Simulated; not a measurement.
**VRu: compression at zero temperature**

An exercise on one series of results from a longer session: the logs are not shown, and one member is left open.

Method: DFT PBE, scalar-relativistic, plane waves, PAW.

**The system as given**

The structure is cubic, space group Pm-3m (No. 221). The conventional cell has a = 3.000 Å, b = 3.000 Å, c = 3.000 Å, α = 90.00°, β = 90.00°, γ = 90.00°. V (site symmetry m-3m) has 8 Ru at 2.60 Å as nearest neighbours. Ru (site symmetry m-3m) is surrounded by 8 V at 2.60 Å.

Structure file:

```cif
data_structure
_symmetry_space_group_name_H-M 'P 1'
_symmetry_Int_Tables_number 1
_cell_length_a 3.0000
_cell_length_b 3.0000
_cell_length_c 3.0000
_cell_angle_alpha 90.000
_cell_angle_beta 90.000
_cell_angle_gamma 90.000
_cell_volume 27.00
loop_
_atom_site_label
_atom_site_type_symbol
_atom_site_fract_x
_atom_site_fract_y
_atom_site_fract_z
_atom_site_occupancy
V1 V 0.50000 0.50000 0.50000 1
Ru1 Ru 0.00000 0.00000 0.00000 1
```

The structure comes from the Crystallography Open Database.

The first run:

(A quick probe on a coarse mesh, which set the mesh and smearing, is not shown.)

Input file input.yaml:

```yaml
crystal:
  lattice:
    - [3.0, 0.0, 0.0]
    - [0.0, 3.0, 0.0]
    - [0.0, 0.0, 3.0]
  atoms:
    - { symbol: V, position: [0.5, 0.5, 0.5], spin: 0.3 }
    - { symbol: Ru, position: [0.0, 0.0, 0.0] }
basis:
  ecutwfc: 420
kpoints:
  mp_grid: { grid: [14, 14, 14] }
hamiltonian:
  xc: pbe
scf:
  occupations: { method: gaussian, width: 0.1 }
output:
  forces: true
  stress: true
  eigenvalues: true
  populations: true
magnetization:
  spin_polarized: true
relax:
  adjacent_minimum: "off"
  f_tol: 0.005
  max_steps: 80
  cell: { stress_tol: 0.05 }
```

Command:

```console
$ dft run input.yaml --threads 1 --pin off --max-ram 1331MiB --backend cpu --events-out ev --progress --plain --runs-dir out
```

Among the steps run: Relaxing cell and atoms; Target pressure -1 GPa; Relaxing at 1 GPa; Target pressure 4 GPa; Relaxing at 12 GPa; 25 GPa; 50 GPa; Relaxing at 90 GPa.

One of the session's tables, all rows but one given; the rest of the session is left out.

Lengths are those of the vectors of the cell that was run:

```
P (GPa)  V (Å³/atom)  a (Å)  b (Å)  c (Å)  ΔH (eV/atom)
     -1        13.66  3.012  3.012  3.012        -0.085
      0        13.61  3.008  3.008  3.008         0.000
      1        13.55  3.004  3.004  3.004         0.085
      4        13.39  2.992  2.992  2.992         0.337
     12            ?      ?      ?      ?             ?
     25        12.49  2.923  2.923  2.923         2.029
     50        11.73  2.863  2.863  2.863         3.915
     90        10.87  2.791  2.791  2.791         6.730
```

Estimate the missing values for P (GPa) = 12.

Worked estimate for «V (Å³/atom)». A straight line through the neighbours (4, 13.39) and (25, 12.49) gives 13.39 + (12.49 − 13.39) × (12 − 4) / (25 − 4) = 13.05; a parabola fitted to 4 rows on both sides gives 13.02.

As computed: V (Å³/atom): 13.00; a (Å): 2.963; b (Å): 2.963; c (Å): 2.963; ΔH (eV/atom): 0.996. In «V (Å³/atom)» the line misses by +0.05 and the parabola by +0.02.

ΔH is E + PV over the energy at zero pressure; a, b and c are the vectors of the computed cell. 

Caveats from the session: Other structures may take over in this range; these runs cannot find them. Warnings in the runs' records: seeded moment not kept.

Run times: 9 timed runs behind this (inputs of 2 atoms) took 4.5 to 71 s of wall time each (median 51 s), on one thread of Arm Neoverse V1 (where recorded). Among them: PBE single point, 4.5 s; PBE cell relaxation, 50 s. Each time covers all that its run computed. Some hosts were shared, and the program was a development build.
